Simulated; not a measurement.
ZrO2, 9 atoms in the cell. The typed cell holds 9 atoms: a = 5.421 Å, b = 5.426 Å, c = 5.743 Å, α = 107.33°, β = 107.32°, γ = 110.93°. The cell comes from a database or a generator and needn't be the stable form of this composition.

* Program: an electronic-structure code
* Task: density of states
* Functional: r2SCAN
* Potentials or basis: built-in PAW
* Cutoff: 500 eV (not typed: the program's choice for these potentials)
* k mesh: 5 × 5 × 5
* Occupations: fermi-dirac, width 0.05 eV
* Spin: no spin polarisation
* Hubbard terms: Zr d U = 8 eV
* Hubbard projectors: ortho-atomic (the default)
* Double counting: fll (the default)

Potentials or basis: built-in PAW.

The run is started by

```console
$ dft run input.yaml --threads 4 --pin off --max-ram 11264MiB --backend cpu --events-out ev --progress --plain --runs-dir out
```

Hardware: 4 threads of Arm Neoverse V1, with other jobs on the host.

**Question.** How long does it take, and how much memory?

**Answer.** Run time: 40 s on 4 threads of Arm Neoverse V1, on a shared host, peak memory 2.5 GiB. Counts: scf iterations 9, plane waves 3419, k points 63, bands 58.
